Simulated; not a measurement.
# C interstitial in ZnS

The calculation used DFT PBE, scalar-relativistic, plane waves, PAW. Run with 420 eV cutoff, 2×2×2 k-mesh, Gaussian smearing of 0.01 eV, no spin polarisation.

Host crystal, relaxed:

```
CELL_PARAMETERS angstrom
1.92366 1.11062 12.59321
-1.92366 1.11062 12.59321
0.00000 -2.22125 12.59321
ATOMIC_POSITIONS crystal
Zn 0.58336 0.58336 0.58336
Zn 0.99990 0.99990 0.99990
Zn 0.41656 0.41656 0.41656
Zn 0.16669 0.16669 0.16669
S 0.35407 0.35407 0.35407
S 0.10418 0.10418 0.10418
S 0.52096 0.52096 0.52096
S 0.93751 0.93751 0.93751
```

Supercell of 32 atoms, rows in host cell vectors: 0 -2 2; -2 0 2; -1 -1 1. Atoms relax at the host's cell from a start displaced at random by 0.06 Å near the defect, so other minima may exist. The cell is small, so energies carry finite-size errors of tenths of an eV. The host's Kohn–Sham gap is 2.04 eV.

Defect: C interstitial at (0.692, 0.731, 0.731) of the host cell, charge 0.

Q: Give the relaxed supercell.

A:
```
CELL_PARAMETERS angstrom
3.84731 -6.66374 0.00000
-3.84731 -6.66374 0.00000
0.00000 -4.44250 -12.59321
ATOMIC_POSITIONS crystal
Zn 0.07865 0.09207 0.24547
Zn 0.58196 0.09218 0.24548
Zn 0.08839 0.56682 0.25394
Zn 0.58310 0.58814 0.24369
Zn 0.50679 0.52270 0.98647
Zn 0.98193 0.52324 0.98631
Zn 0.48575 0.02705 0.00112
Zn 0.03835 0.90931 0.01516
Zn 0.91229 0.93982 0.74340
Zn 0.40443 0.93922 0.74307
Zn 0.89387 0.45964 0.75270
Zn 0.40881 0.43714 0.74414
Zn 0.65988 0.68227 0.49370
Zn 0.16279 0.68257 0.49356
Zn 0.66127 0.18059 0.49577
Zn 0.15979 0.17715 0.50238
S 0.84098 0.87178 0.93302
S 0.35489 0.87089 0.93269
S 0.86661 0.25454 0.00640
S 0.34485 0.37651 0.93193
S 0.59079 0.62929 0.68003
S 0.09894 0.63018 0.67990
S 0.59651 0.12279 0.68350
S 0.08651 0.13697 0.68966
S 0.01558 0.03686 0.43331
S 0.51324 0.03661 0.43341
S 0.01633 0.52788 0.43818
S 0.51699 0.53413 0.43052
S 0.43635 0.44542 0.17951
S 0.93668 0.44520 0.17929
S 0.43360 0.94604 0.18504
S 0.94114 0.91778 0.19798
C 0.81586 0.45876 0.90948
```
Around the defect: 1 S at 1.67 Å, 1 Zn at 2.00 Å, 1 Zn at 2.15 Å, 1 Zn at 2.16 Å. The run ended with a moment of 0.00 μB (no spin polarisation).

This form isn't the usual stable structure of the compound.

Wall-clock times, where recorded: PBE single point (32 atoms), 5.6 s on 4 threads of Intel Xeon 6975P-C (Granite Rapids); PBE relaxation (33 atoms), 9.5 min on 4 threads of Arm Neoverse V1. Launch command: `dft run input.yaml --threads 4 --pin off --max-ram 10240MiB --backend cpu --events-out ev --progress --plain --runs-dir out`. Each time covers all that its run computed. The machines were shared, so the times are rough. The program was a development build.
